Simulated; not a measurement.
Two structures of BaAs$_{2}$Pd$_{2}$ under several functionals

Plane-wave DFT with scalar-relativistic PAW potentials (420 eV, r2SCAN 500 eV). Each structure was relaxed within its symmetry at each level.
A. P4/mmm, 5 atoms in the computed cell, a = 4.411 Å, c = 5.779 Å; sites (symmetry × multiplicity) Ba 4/mmm × 1, As 4mm × 2, Pd mmm. × 2
B. I4/mmm, 5 atoms in the computed cell, a = 4.523 Å, c = 10.623 Å; sites (symmetry × multiplicity) Ba 4/mmm × 2, As 4mm × 4, Pd -4m2 × 4
(cells at PBE)

**Question.** Does the choice of functional change which is lower?

**Answer.**
```tsv
level	E(B) − E(A) (meV/atom)	V(A) (Å³/atom)	V(B) (Å³/atom)
PBE	6.1	22.48	21.73
PBE+D3(BJ)	-5.1	21.10	20.67
```

The order changes with the functional, so these levels can't settle it. Functionals that bind more strongly (LDA, PBEsol, a dispersion term) tend to favour the denser structure.

Cost: 4 timed runs behind this (inputs of 5 atoms) took 65 s to 2.7 min of wall time each, on 1 to 2 threads of Arm Neoverse V1 or Arm Neoverse V2 (where recorded). Some hosts were shared, so the times are rough. The program was a development build.
